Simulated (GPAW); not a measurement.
Ru:

```
Ru
1.0
     2.70580    0.00000    0.00000
    -1.35290    2.34329    0.00000
     0.00000    0.00000    4.28190
Ru
2
Direct
  0.66667 0.33333 0.75000
  0.33333 0.66667 0.25000
```

```yaml
Program: GPAW 26.7.0
Task: relaxation of cell and atoms
Functional: RPBE
Potentials_or_basis: the program's PAW data sets (release 1.2.1) made for this functional
Cutoff: 600 eV
Basis: pw
k_mesh: 11 × 11 × 6
Occupations: fermi-dirac, width 0.05 eV
Spin: no spin polarisation
```

At the start: pressure 8.6 GPa; volume 13.57 Å³/atom.

Q: Where does the relaxation end?

A: Over 4 steps the energy falls by 10.4 meV/atom and the volume is 13.95 Å³/atom (+2.8 %); space group P6_3/mmc (No. 194, to 0.05 Å).

The path:
```csv
step,energy change (eV),largest force (eV/Å),pressure (GPa),volume (Å³)
1,0.0000,0.0001,8.65,27.15
2,-0.0168,0.0000,3.59,27.58
3,-0.0209,0.0000,0.14,27.90
4,-0.0209,0.0000,0.00,27.91
```

Final structure:
```yaml
crystal:
  lattice:
    - [2.73095, 0.00000, 0.00000]
    - [-1.36548, 2.36507, 0.00000]
    - [0.00000, 0.00000, 4.32116]
  atoms:
    - { symbol: Ru, position: [0.66667, 0.33333, 0.75000] }
    - { symbol: Ru, position: [0.33333, 0.66667, 0.25000] }
```

Caveat: the real-space grid changes only in steps as the cell moves.

The RPBE cell relaxation behind this (2 atoms in its input) took 1.9 min on one thread of Arm Neoverse V1. The host was shared, so the time is rough.
